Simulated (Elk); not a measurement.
## A series in volume per atom on Mo

All results are calculated (Elk 11.2.3 patched). All-electron APW+lo DFT of a crystal at fixed atoms; charges and moments inside the muffin-tin spheres and between them, moments signed along the start.

Cell of the first row (space group Im-3m, No. 229):
```
Mo
1.0
     -1.5515     1.5515     1.5515
      1.5515    -1.5515     1.5515
      1.5515     1.5515    -1.5515
Mo
1
Direct
  0.00000 0.00000 0.00000
```

Settings of every row: method all-electron APW+lo; functional PBE; relativity scalar; k mesh 13x13x13; filling fermi-dirac; smearing width 0.0544 eV; radius times cutoff 8; density cutoff 16 1/bohr; wave l max 10; potential l max 7; inner l max 3; radial mesh scale 2; empty states per atom 8; radial step 4; loop limit 120; point nuclei yes; added local orbitals none.

Atom:
```csv
element,start moment (sign of the seed field),sphere radius (Å)
Mo,0,1.2647
```

Limits: run without spin polarisation, so a magnetic state may lie lower.

```csv
row,volume per atom (Å³),interstitial charge (electrons)
1,14.938,1.9843
2,15.256,2.0273
3,15.574,2.0680
4,15.733,2.0874
5,15.892,?
6,16.051,2.1247
7,16.209,2.1425
8,16.527,2.1765
9,16.845,2.2083
```

Question: what interstitial charge should row 5 give?

Worked fit of interstitial charge. Take t = volume per atom − 16, in Å³. The shown rows have t = -1.062, -0.744, -0.426, -0.267, 0.051, 0.209, 0.527, 0.845. Least squares give interstitial charge = 2.11893 + 0.11504 × t − 0.011006 × t² electrons; a straight line predicts inner rows, each left out in turn, worse (root mean square 0.0032 against 6.4e-05 electrons). The rows lie off it by 0.0000, 0.0001, 0.0001, 0.0000, -0.0001, 0.0000, 0.0000, 0.0000. The withheld row has t = -0.108, so the fit gives 2.11893 + 0.11504 × (-0.108) − 0.011006 × (-0.108)² = 2.1064 electrons.

The calculation gave 2.1063 electrons. The fit lies 0.0001 electrons (0.045 % of the column's range) above it, one unit of the last digit.

Timing: 9 timed runs behind this took 15 to 22 s of wall time each (median 16 s), on one thread of Arm Neoverse N1 or Arm Neoverse V1. Launch command: `OMP_NUM_THREADS=1 elk`. The hosts were shared with other jobs, which can slow a run.
